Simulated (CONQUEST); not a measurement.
TiS2 under changes of volume

One of the cells (19.139 Å³/atom); the others are scaled copies at fixed shape and fractional positions:

```
Ti S
1.0
     3.41200    0.00000    0.00000
     0.00000    5.69500    0.00000
     0.00000    0.00000    5.90976
Ti S
2 4
Direct
  0.00000 0.00000 0.00000
  0.50000 0.00000 0.50000
  0.00000 0.75000 0.33333
  0.50000 0.75000 0.83333
  0.00000 0.25000 0.66667
  0.50000 0.25000 0.16667
```

- Program: CONQUEST 1.3
- Functional: PBEsol
- Potentials or basis: PseudoDojo NC PBEsol, DZP, grid of 36 × 60 × 64 points
- k mesh: 8 × 5 × 5
- Occupations: fermi-dirac, width 0.05 eV
- Spin: no spin polarisation

| volume (Å³/atom) | energy over the lowest point (meV/atom) | pressure (GPa) | largest force (eV/Å) |
| --- | --- | --- | --- |
| 17.991 | 5.95 | 3.6 | 0.689 |
| 18.374 | 0.20 | 1.2 | 0.424 |
| 18.756 | 0.00 | -1.0 | 0.174 |
| 19.139 | 4.91 | -3.1 | 0.065 |
| 19.522 | ? | ? | ? |
| 19.905 | 27.47 | -6.3 | 0.473 |
| 20.287 | 44.37 | -7.8 | 0.659 |

**Question.** What does the run at 19.522 Å³/atom give?

**Answer.** Energy over the lowest point 14.23 meV/atom; pressure -4.7 GPa; largest force 0.270 eV/Å.

Worked out: A Birch-Murnaghan fit of order 3 (a polynomial in V^(-2/3)) to the other rows has its minimum at 18.57 Å³/atom with B0 = V·E''(V) = 107 GPa and B' = 4.4 at fixed shape and positions, which overstates the stiffness. It gives 14.18 meV/atom at 19.522 Å³/atom, against the run's 14.23, and -dE/dV = -4.8 GPa, against -4.7.

Energies are extrapolated to zero smearing.

Caveats: the basis of atomic orbitals isn't converged, which shifts pressures, moduli and gaps; this functional lacks dispersion, which binds the layers, so the pressure and a relaxed spacing across them are unreliable (some runs).

Run times: 7 timed runs behind this (PBEsol equation of state) took 2.7 to 3.7 min of wall time each (median 3.4 min), on one thread of Intel Xeon Platinum 8259CL (Skylake/Cascade Lake). Launch command: `OMP_NUM_THREADS=1 Conquest`. The hosts were shared with other jobs.
